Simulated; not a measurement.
Calculated with an electronic-structure code: ThGe2Pd2, settings compared

The input file (plane waves):

```yaml
crystal:
  lattice:
    - [0.0, 4.266977, 0.0]
    - [4.266977, 0.0, 0.0]
    - [2.133489, 2.133489, -5.019038]
  atoms:
    - { symbol: Th, position: [0.0, 0.0, 0.0] }
    - { symbol: Pd, position: [0.75, 0.25, 0.5] }
    - { symbol: Pd, position: [0.25, 0.75, 0.5] }
    - { symbol: Ge, position: [0.375, 0.375, 0.25] }
    - { symbol: Ge, position: [0.625, 0.625, 0.75] }
  symmetry: { tolerance: 0.0003 }
kpoints:
  mp_grid: { grid: [5, 5, 5], shift: [0, 0, 0] }
magnetization:
  spin_polarized: false
scf:
  occupations: { method: gaussian, width: 0.0256 }
hamiltonian:
  pseudopotentials: { kind: paw }
  xc: pbe
basis:
  ecutwfc: 420
output:
  forces: true
  stress: true
  eigenvalues: true
```

Run with:

```bash
dft run input.yaml --threads 1 --pin off --max-ram 2560MiB --backend cpu --events-out ev --progress --plain --runs-dir out
```

Origin of the cell: a database entry, scaled a little.

Output of this run (shortened):

```
Pseudopotentials: kind: paw
Pseudopotential: Th, paw, valence charge 12, recommended cutoff 420 eV (normal), Th.paw
Pseudopotential: Pd, paw, valence charge 18, recommended cutoff 420 eV (normal), Pd.paw
Pseudopotential: Ge, paw, valence charge 14, recommended cutoff 420 eV (normal), Ge.paw
Functional definition: PBE
  exchange = pbe_x(kappa = kappa, mu = beta*pi^2/3)
  correlation = pbe_c(beta = beta)
Crystal: 5 atoms, lattice volume = 91.382 Å³
Basis set: ecut = 420 eV, 1769 PW (Γ), exchange–correlation on 60×60×80 points (8 copies of the dense FFT grid, shifted against one another)
Bands: 46, of which v1, the nominal top of the filled ones, is band 38 counted from 1 (37 counted from 0)
Symmetry: 16 space group operations
Space group: I4/mmm (ITA 139), of the structure as read, at distance tolerance 1.4e-3 Å
[… 7 lines left out …]
Initial density: superposition of atomic densities (neutral atoms: chi_scale 0, normalization atom), corrected by the library's trained network
Functional: x = pbe(κ = 0.804, μ = 0.219515), c = pbe(β = 0.066725)
SCF iter   1: F=—  HF=-35773.186024 eV  Δρ=3.02e-3  dr2=9.71e-3
SCF iter   2: F=—  HF=-35773.186224 eV  Δρ=1.71e-3  dr2=1.62e-3  defer=44
SCF iter   3: F=—  HF=-35773.186218 eV  Δρ=8.78e-4  dr2=3.49e-4  defer=26
SCF iter   4: F=—  HF=-35773.186329 eV  Δρ=2.44e-4  dr2=2.95e-5  defer=26
SCF iter   5: F=—  HF=-35773.186335 eV  Δρ=4.13e-5  dr2=1.42e-6  defer=26
SCF iter   6: F=—  HF=-35773.186335 eV  Δρ=1.20e-5  dr2=1.03e-7  defer=26
SCF iter   7: F=-35773.186335 eV  HF=-35773.186335 eV  Δρ=4.41e-6  dr2=1.09e-8
SCF 1 converged in 7 iterations: F = -35773.186335 eV  dr2 = 1.09e-8
SCF converged after 7 iterations
Free energy (F): -35773.186335 eV
Harris-Foulkes:  -35773.186335 eV  (|F-HF|=4.40e-9)
Internal energy: -35773.184558 eV  (E = F + TS)
E sigma→0 (E₀):  -35773.185447 eV
Entropy (-TS):   -0.001777 eV (-0.355 meV/atom)
Fermi energy:    16.991467 eV
--- Per-component energies (eV) ---
  E_band       = -459.572416
  E_kinetic    = 1483.515082
  E_local      = -9574.772392  (includes V_loc(G=0)·N_el)
  E_nonlocal   = 1429.102625
  E_hartree    = 4137.010526
  E_xc         = -882.490101
  E_vxc        = -737.116432  (∫ρ·V_xc dr)
  E_paw        = -23590.407518  (= ΣΔE_a)
  E_vpaw       = -1334.325261  (= ΣTr[D̂ρ^β])
  E_aug_tail   = 0.001178  (compensation charges beyond the density's cutoff)
  E_ewald      = -8775.143958
  E_smearing   = -0.001777  (= −TS)
  Σ components = -35773.186335   (vs F -35773.186335, Δ=0.00e0)
--- Forces (eV/Å), atoms counted from 1 ---
  atom   1  Th    -0.000000    -0.000000     0.000000
  atom   2  Pd     0.000000     0.000000     0.000000
  atom   3  Pd    -0.000000    -0.000000    -0.000000
  atom   4  Ge    -0.000000    -0.000000     0.851633
  atom   5  Ge     0.000000     0.000000    -0.851633
  max |Σ_I F_I| component: 2.22e-16 eV/Å
--- Stress (GPa, compression-positive) ---
        8.986652      -0.000000       0.000000
       -0.000000       8.986652       0.000000
        0.000000       0.000000       7.067464
  P = ⅓ Tr σ = 8.3469 GPa (83.469 kbar)
```

The same input was run again with these changes:

1. `magnetization` { spin_polarized: false } → { spin_polarized: true } (starts: random); `hamiltonian.xc` pbe → rpbe; `scf.lower_state_search` default → light; typed moments: Th1 -1, Pd2 -1, Pd3 -2, Ge4 4, Ge5 -4
2. `basis.ecutwfc` 420 → "22.0 Ry"; `scf.algorithm` default → direct_min
3. `basis.ecutrho_ratio` default → 9
4. `hamiltonian.dispersion` default → d3bj; `scf.n_extra_bands` default → 8

```
 run        end  SCF iterations  P (GPa)  max force component (eV/Å)  moment (μB)  ΔE(σ→0) (meV/atom)
base  converged               7     8.35                       0.852            –                   0
   1  converged              14    11.22                       0.947         0.00                   –
   2  converged               7     8.40                       0.865            –              156.59
   3  converged               6     8.35                       0.852            –                0.00
   4  converged               7     3.55                       0.860            –                   –
```

Energies are compared only where functional, datasets, charge and starting cell are the same.

Not properties of the system: run 2 (too coarse or loose: `basis.ecutwfc` = "22.0 Ry").

Caveats of the base run: no spin-orbit coupling, though heavy elements are present; the k mesh is coarse if the cell is a metal.

Run 1: a starting moment was lost; forces of this functional can be a tenth off on datasets made under PBE; typed moments were cut to what the open shells hold.
Run 2: the cutoff lies below the datasets' advice.

Time of the base run: 4.6 s on 1 thread of Arm Neoverse V1, with other jobs on the host, peak memory 0.39 GiB, from the program's own first density.
